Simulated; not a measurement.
# In2Pt (Damiaoite) (Fm-3m): settings compared, part 2 of 2

Earlier steps stand in the parts before.

## 3. Relaxation of cell and atoms, RPBE

Input file input.yaml:

```yaml
crystal:
  lattice:
    - [0.0, 3.182, 3.182]
    - [3.182, 0.0, 3.182]
    - [3.182, 3.182, 0.0]
  atoms:
    - { symbol: Pt, position: [0.0, 0.0, 0.0] }
    - { symbol: In, position: [0.75, 0.75, 0.75] }
    - { symbol: In, position: [0.25, 0.25, 0.25] }
hamiltonian:
  xc: rpbe
  pseudopotentials: { kind: paw }
kpoints:
  mp_grid: { grid: [7, 7, 7] }
scf:
  occupations: { method: fermi_dirac, width: 0.05 }
output:
  forces: true
  stress: true
  eigenvalues: true
relax:
  f_tol: 0.01
  max_steps: 40
  cell: { stress_tol: 0.05 }
```

Potentials or basis: built-in PAW.

Started as:

```console
dft run input.yaml --threads 2 --pin off --max-ram 5632MiB --backend cpu --events-out ev --progress --plain --runs-dir out
```

Output:

```text
Warning: RAYON_NUM_THREADS=2 ignored (pool sized by the plan → 2); use --threads N
Engine: dft, aarch64-unknown-linux-gnu
Pseudopotentials: kind: paw
Pseudopotential: Pt, paw, valence charge 18, recommended cutoff 420 eV (normal), Pt.paw
Pseudopotential: In, paw, valence charge 13, recommended cutoff 420 eV (normal), In.paw
Functional definition: RPBE
  parameter kappa = 0.804
  parameter beta = 0.06672455060314922
  exchange = rpbe_x(kappa = kappa, mu = beta*pi^2/3)
  correlation = pbe_c(beta = beta)
Crystal: 3 atoms, lattice volume = 64.436 Å³
Basis set: ecut = 420 eV, 1243 PW (Γ), exchange–correlation on 64×64×64 points (8 copies of the dense FFT grid, shifted against one another)
Bands: 27, of which v1, the nominal top of the filled ones, is band 22 counted from 1 (21 counted from 0)
Symmetry: 48 space group operations
Space group: Fm-3m (ITA 225), of the structure as read, at distance tolerance 4.0e-5 Å
k-points: 20 of 343
Non-local potential: Pt, projectors of the file, l = 0: 3, l = 1: 2, l = 2: 2, l = 3: 1
Non-local potential: In, projectors of the file, l = 0: 2, l = 1: 2, l = 2: 2, l = 3: 2
PAW form: soft (Blöchl's): semilocal exchange-correlation on the pseudo side does not see the compensation charge
PAW frozen core: Pt, regenerated for the run's functional, and the local potential with it (the file was generated under x = pbe(κ = 0.804, μ = 0.2195149727645171), c = pbe(β = 0.06672455060314922))
PAW frozen core: In, regenerated for the run's functional, and the local potential with it (the file was generated under x = pbe(κ = 0.804, μ = 0.2195149727645171), c = pbe(β = 0.06672455060314922))
PAW one-centre angular grid: Pt, 590 points (default); XC on 64 Gauss nodes
PAW one-centre angular grid: In, 590 points (default); XC on 64 Gauss nodes
Initial density: superposition of atomic densities (neutral atoms: chi_scale 0, normalization atom), corrected by the library's trained network
Initial wavefunctions: pseudopotential atomic-orbital guess
Functional: x = rpbe, c = pbe(β = 0.06672455060314922)
SCF iter   1: F=—  HF=-23750.584772 eV  |F-HF|=—  |Δ(HF+E_count)|=         —  Δρ=3.27e-3  dr2=6.03e-3  ethr=1.77e-3  ⟨swp⟩=6.2  Hψ=2257  notcnv=0
preconditioner: auto → LDOS  [insulator: Δε(μ)=0.163 eV  Ē_g=14.203 eV  σ=0.050 eV  W_gap=0.63  n_scr=14 (ndim 8)  ℏωp=27.8 eV  f_vac=0.035  D(μ)=1.60/eV (n_scr^D=14)  ε∞_Penn≈4.8  β→1.0]
SCF iter   2: F=—  HF=-23750.584706 eV  |F-HF|=—  |Δ(HF+E_count)|=   6.68e-5  Δρ=2.23e-3  dr2=2.32e-3  ethr=1.37e-5  ⟨swp⟩=2.0  Hψ=1151  notcnv=0  defer=9
SCF iter   3: F=—  HF=-23750.583681 eV  |F-HF|=—  |Δ(HF+E_count)|=   1.03e-3  Δρ=2.72e-4  dr2=5.44e-5  ethr=5.27e-6  ⟨swp⟩=2.0  Hψ=883  notcnv=0  defer=9
SCF iter   4: F=—  HF=-23750.583691 eV  |F-HF|=—  |Δ(HF+E_count)|=   1.03e-5  Δρ=6.96e-5  dr2=4.78e-6  ethr=1.24e-7  ⟨swp⟩=2.0  Hψ=885  notcnv=0  defer=9
SCF iter   5: F=—  HF=-23750.583693 eV  |F-HF|=—  |Δ(HF+E_count)|=   2.03e-6  Δρ=2.61e-5  dr2=5.25e-7  ethr=1.09e-8  ⟨swp⟩=2.0  Hψ=685  notcnv=0  defer=9
[... 56 lines left out ...]
SCF iter   1: F=—  HF=-23750.710247 eV  |F-HF|=—  |Δ(HF+E_count)|=         —  Δρ=5.68e-5  dr2=3.58e-6  ethr=6.14e-9  ⟨swp⟩=2.0  Hψ=2587  notcnv=0
preconditioner: auto → LDOS  [insulator: Δε(μ)=0.189 eV  Ē_g=13.718 eV  σ=0.050 eV  W_gap=0.69  n_scr=14 (ndim 8)  ℏωp=26.7 eV  f_vac=0.044  D(μ)=1.43/eV (n_scr^D=14)  ε∞_Penn≈4.8  β→1.0]
SCF iter   2: F=—  HF=-23750.710248 eV  |F-HF|=—  |Δ(HF+E_count)|=   1.18e-6  Δρ=3.79e-5  dr2=1.11e-6  ethr=6.14e-9  ⟨swp⟩=2.0  Hψ=941  notcnv=0
SCF iter   3: F=—  HF=-23750.710248 eV  |F-HF|=—  |Δ(HF+E_count)|=   1.70e-7  Δρ=5.38e-6  dr2=2.70e-8  ethr=2.53e-9  ⟨swp⟩=2.0  Hψ=875  notcnv=0
SCF iter   4: F=-23750.710248 eV  HF=-23750.710248 eV  |F-HF|=7.42e-10  |Δ(HF+E_count)|=  7.60e-10  Δρ=9.18e-7  dr2=6.50e-10  ethr=1.73e-11  ⟨swp⟩=4.2  Hψ=1648  notcnv=0
SCF 6 converged in 4 iterations: F = -23750.710248 eV  dr2 = 6.50e-10
relax step   6: F+E_penalty+E_count = -23750.71024788 eV  Δ(F+E_penalty+E_count) = -2.878e-5 eV  max|allowed force component| = 1.527e-16 eV/Å  Δτ_max = 0.0000 Å  P = -0.001 GPa  Ω = 69.799 Å³  energy of the carried Pulay correction = +2.066e-5 eV  (4 SCF iters, dr2 threshold 7.61e-9 eV, accepted)
iter 1 solved again at ethr=9.78e-9 eV; its pass at ethr=3.10e-3 eV (dr2=4.30e-6 eV) is discarded
SCF iter   1: F=—  HF=-23750.710246 eV  |F-HF|=—  |Δ(HF+E_count)|=         —  Δρ=9.98e-7  dr2=7.49e-10  ethr=9.78e-9  ⟨swp⟩=4.0  Hψ=3932  notcnv=0
SCF iter   2: F=—  HF=-23750.710248 eV  |F-HF|=—  |Δ(HF+E_count)|=   1.59e-6  Δρ=6.58e-7  dr2=3.07e-10  ethr=1.70e-12  ⟨swp⟩=3.0  Hψ=1303  notcnv=0
SCF iter   3: F=—  HF=-23750.710248 eV  |F-HF|=—  |Δ(HF+E_count)|=  8.37e-11  Δρ=3.12e-7  dr2=8.59e-11  ethr=1.00e-12  ⟨swp⟩=2.0  Hψ=894  notcnv=0
SCF iter   4: F=-23750.710248 eV  HF=-23750.710248 eV  |F-HF|=0.00e0  |Δ(HF+E_count)|=  1.82e-11  Δρ=9.08e-8  dr2=3.94e-12  ethr=1.00e-12  ⟨swp⟩=6.5  Hψ=2571  notcnv=0
SCF 7 converged in 4 iterations: F = -23750.710248 eV  dr2 = 3.94e-12
relax step   7: F+E_penalty+E_count = -23750.71024788 eV  Δ(F+E_penalty+E_count) = -3.820e-10 eV  max|allowed force component| = 1.804e-16 eV/Å  Δτ_max = 0.0000 Å  P = -0.001 GPa  Ω = 69.799 Å³  stress off target by 7.96e-4 GPa  SCF on the basis re-selected at this cell (its energy is not comparable with the rows above)  (4 SCF iters)
basis re-selected at this cell: Δ(F+E_penalty+E_count) = -3.820e-10 eV, ΔP = +0.000 GPa vs the last step (what re-selecting the basis moved, of the pressure what is left beyond the Pulay correction that the steps carried, after the strain that the cell walked since its last selection, with what the two solves' SCF thresholds leave and, on support functions, any second-order correction that the steps lacked; it is no measure of the basis error at this ecutwfc). This SCF's stress stands 7.96e-4 GPa from its target on what of the cell is left free (relax.cell.stress_tol is 5.00e-2 GPa) and its largest allowed force component is 1.80e-16 eV/Å (relax.f_tol is 1.00e-2 eV/Å): within both
SCF converged after 4 iterations
Free energy (F): -23750.710248 eV
Harris-Foulkes:  -23750.710248 eV  (|F-HF|=0.00e0)
Internal energy: -23750.698061 eV  (E = F + TS)
E sigma→0 (E₀):  -23750.704154 eV
Entropy (-TS):   -0.012187 eV (-4.062 meV/atom)
Fermi energy:    12.392706 eV
--- Per-component energies (eV) ---
  E_band       = -310.604519
  E_kinetic    = 1123.587514
  E_local      = -4514.935968  (includes V_loc(G=0)·N_el)
  E_nonlocal   = 932.605016
  E_hartree    = 1772.627955
  E_xc         = -693.374783
  E_vxc        = -500.277955  (∫ρ·V_xc dr)
  E_paw        = -17795.176542  (= ΣΔE_a)
  E_vpaw       = -896.839296  (= ΣTr[D̂ρ^β])
  E_aug_tail   = 0.000260  (compensation charges beyond the density's cutoff)
  E_ewald      = -4576.128903
  E_core_change = 0.097391  (= ΣΔE_core)
  E_smearing   = -0.012187  (= −TS)
  E_closure    = -0.000000  (closes the sum)
  Σ components = -23750.710248   (vs F -23750.710248, Δ=0.00e0)
--- Forces (eV/Å), atoms counted from 1 ---
  atom   1  Pt     0.00000000     0.00000000    -0.00000000
  atom   2  In    -0.00000000    -0.00000000    -0.00000000
  atom   3  In    -0.00000000     0.00000000     0.00000000
  max |Σ_I F_I| component: 8.33e-17 eV/Å
--- Stress (GPa, compression-positive) ---
       -0.000796       0.000000       0.000000
        0.000000      -0.000796       0.000000
        0.000000       0.000000      -0.000796
  P = ⅓ Tr σ = -0.0008 GPa (-0.008 kbar)
--- Band table (eV; the first three rows and the last of 20) ---
  k-point 0: bands = ["-85.7453", "-40.0073", "-40.0073", "-40.0073", "-2.3071", "-2.3071", "-2.1570", "-2.1570", "-2.1570", "-1.8994", "-1.8994", "-1.8994", "-1.7147", "-1.7147", "3.0355", "8.4928", "8.4928", "8.4928", "9.7065", "9.7065", "13.0256", "16.5205", "16.5205", "16.5205", "16.8645", "16.8645", "16.8645"]
  k-point 1: bands = ["-85.7453", "-40.0073", "-40.0073", "-40.0073", "-2.2787", "-2.2787", "-2.1554", "-2.1435", "-2.1435", "-1.9109", "-1.9109", "-1.9057", "-1.7460", "-1.7460", "3.2774", "8.1892", "8.5802", "8.5802", "9.6683", "9.6683", "12.9056", "14.4769", "15.5469", "15.5469", "17.1988", "17.4088", "17.4088"]
  k-point 2: bands = ["-85.7453", "-40.0075", "-40.0073", "-40.0073", "-2.1992", "-2.1992", "-2.1371", "-2.1062", "-2.1062", "-1.9442", "-1.9442", "-1.9364", "-1.8317", "-1.8317", "3.9752", "7.5255", "8.7584", "8.7584", "9.6333", "9.6333", "11.1053", "14.5470", "14.5470", "14.5897", "16.4811", "17.1811", "17.1811"]
  k-point 19: bands = ["-85.7453", "-40.0076", "-40.0075", "-40.0073", "-2.1708", "-2.1625", "-2.1483", "-2.0861", "-2.0192", "-2.0091", "-1.9759", "-1.9290", "-1.8946", "-1.8569", "6.5838", "6.8306", "8.0711", "8.6954", "9.4465", "9.6320", "10.0296", "10.2822", "11.7021", "15.7587", "17.5457", "18.2567", "19.4578"]
--- Relaxed structure (5 steps of the walk, 5 accepted, 2 SCFs on fresh bases) ---
  F+E_penalty+E_count = -23750.71024788 eV   max|allowed force component| = 1.804e-16 eV/Å   (the final SCF, on the basis selected at the relaxed cell)
  cell:  # Å, volume = 69.7988 Å³
    - [1.3550505029132582e-33, 3.2679292581483534, 3.2679292581483534]
    - [3.2679292581483534, 2.642428087269361e-33, 3.2679292581483534]
    - [3.2679292581483534, 3.2679292581483534, -1.24279308489844e-33]
  atoms:
    - { symbol: Pt, position: [-3.6957496417589546e-33, 3.217217786862299e-33, 3.0934341845196856e-33] }
    - { symbol: In, position: [0.7500000000000001, 0.7500000000000001, 0.7500000000000001] }
    - { symbol: In, position: [0.25, 0.25, 0.25] }
```

Wall time 9.9 s (2 threads of Arm Neoverse V1, shared host); peak memory 0.37 GiB.

What came out:

| Item | Value |
| --- | --- |
| Free energy | -23750.7102 eV |
| Relaxed volume | 23.27 Å³/atom |
| Relaxed cell | a = 4.622 Å, b = 4.622 Å, c = 4.622 Å, α = 60.00°, β = 60.00°, γ = 60.00° |
| Space group after relaxing (to 0.05 Å) | Fm-3m (No. 225) |
| Energy gained by relaxing | 42.2 meV/atom |
| Ionic steps | 7 |
| Pressure after relaxing | 0.0 GPa |
| Band gap on the k mesh | none (metal or under the smearing width) |

The path:
| step | energy change (eV) | largest force (eV/Å) | volume (Å³) |
| --- | --- | --- | --- |
| 1 | 0.0000 | 0.0000 | 64.44 |
| 2 | -0.0593 | 0.0000 | 74.33 |
| 3 | -0.1210 | 0.0000 | 70.71 |
| 4 | -0.1242 | 0.0000 | 69.85 |
| 5 | -0.1265 | 0.0000 | 69.85 |
| 6 | -0.1266 | 0.0000 | 69.80 |
| 7 | -0.1266 | 0.0000 | 69.80 |

Final structure:
```xyz
3
Lattice="0.0000 3.2679 3.2679 3.2679 0.0000 3.2679 3.2679 3.2679 0.0000" Properties=species:S:1:pos:R:3 pbc="T T T"
Pt    0.0000    0.0000    0.0000
In    4.9019    4.9019    4.9019
In    1.6340    1.6340    1.6340
```

Levels at points of the mesh, in eV from the Fermi level:
```csv
k point,band 20,band 21,band 22,band 23,band 24,band 25
"(0.00, 0.00, 0.00)",-2.69,0.63,4.13,4.13,4.13,4.47
```

Caveat: the plane-wave basis is chosen anew once the cell has moved, so the energies of steps on either side of that aren't comparable; the PAW data sets come from PBE, with cores solved anew for the run's functional, which leaves a small shift of forces and pressure. The run has no spin-orbit coupling, so splittings on Pt are missing.

## 4. Relaxation of cell and atoms, revPBE

input.yaml, as its differences from that of step 3:

```diff
@@ -10,3 +10,3 @@
 hamiltonian:
-  xc: rpbe
+  xc: revpbe
   pseudopotentials: { kind: paw }
```

Started as:

```console
dft run input.yaml --threads 2 --pin off --max-ram 5632MiB --backend cpu --events-out ev --progress --plain --runs-dir out
```

It took 7.2 s on 2 threads of Arm Neoverse V1, shared host; peak memory 0.37 GiB.

The run converged. Its results:

```
Free energy                            : -23741.8944 eV
Relaxed volume                         : 23.10 Å³/atom
Relaxed cell                           : a = 4.610 Å, b = 4.610 Å, c = 4.610 Å, α = 60.00°, β = 60.00°, γ = 60.00°
Space group after relaxing (to 0.05 Å) : Fm-3m (No. 225)
Energy gained by relaxing              : 34.8 meV/atom
Ionic steps                            : 5
Pressure after relaxing                : 0.0 GPa
Band gap on the k mesh                 : none (metal or under the smearing width)
```

Step by step:
| step | energy change (eV) | largest force (eV/Å) | volume (Å³) |
| --- | --- | --- | --- |
| 1 | 0.0000 | 0.0000 | 64.44 |
| 2 | -0.0185 | 0.0000 | 74.33 |
| 3 | -0.0988 | 0.0000 | 70.18 |
| 4 | -0.1022 | 0.0000 | 69.29 |
| 5 | -0.1043 | 0.0000 | 69.29 |

Final structure:
```cif
data_structure
_symmetry_space_group_name_H-M 'P 1'
_symmetry_Int_Tables_number 1
_cell_length_a 4.6103
_cell_length_b 4.6103
_cell_length_c 4.6103
_cell_angle_alpha 60.000
_cell_angle_beta 60.000
_cell_angle_gamma 60.000
_cell_volume 69.29
loop_
_atom_site_label
_atom_site_type_symbol
_atom_site_fract_x
_atom_site_fract_y
_atom_site_fract_z
_atom_site_occupancy
Pt1 Pt 0.00000 0.00000 0.00000 1
In1 In 0.75000 0.75000 0.75000 1
In2 In 0.25000 0.25000 0.25000 1
```

Levels at points of the mesh, in eV from the Fermi level:
```csv
k point,band 18,band 19,band 20,band 21,band 22,band 23,band 24,band 25,band 26,band 27
"(0.00, 0.00, 0.00)",-3.93,-2.70,-2.70,0.66,4.16,4.16,4.16,4.50,4.50,4.50
```

Caveat: the plane-wave basis is chosen anew once the cell has moved, so the energies of steps on either side of that aren't comparable; the PAW data sets come from PBE, with cores solved anew for the run's functional, which leaves a small shift of forces and pressure. revPBE gives volumes clearly too large for solids.

## 5. Summary

| level | gap on the mesh (eV) | pressure (GPa) | relaxed volume (Å³/atom) |
| --- | --- | --- | --- |
| PBEsol | none | 0.0 | 21.57 |
| RPBE | none | 0.0 | 23.27 |
| revPBE | none | 0.0 | 23.10 |

Alike in all rows: task relaxation of cell and atoms; potentials or basis built-in PAW; no spin polarisation; cell relaxed; k mesh 7 × 7 × 7; cutoff (eV) 420; smearing fermi-dirac 0.05 eV.

Caveats: the plane-wave basis is chosen anew once the cell has moved, so the energies of steps on either side of that aren't comparable; the PAW data sets come from PBE, with cores solved anew for the run's functional, which leaves a small shift of forces and pressure.

Total energies depend on the potentials used, so only differences within one code and one set of settings carry meaning.
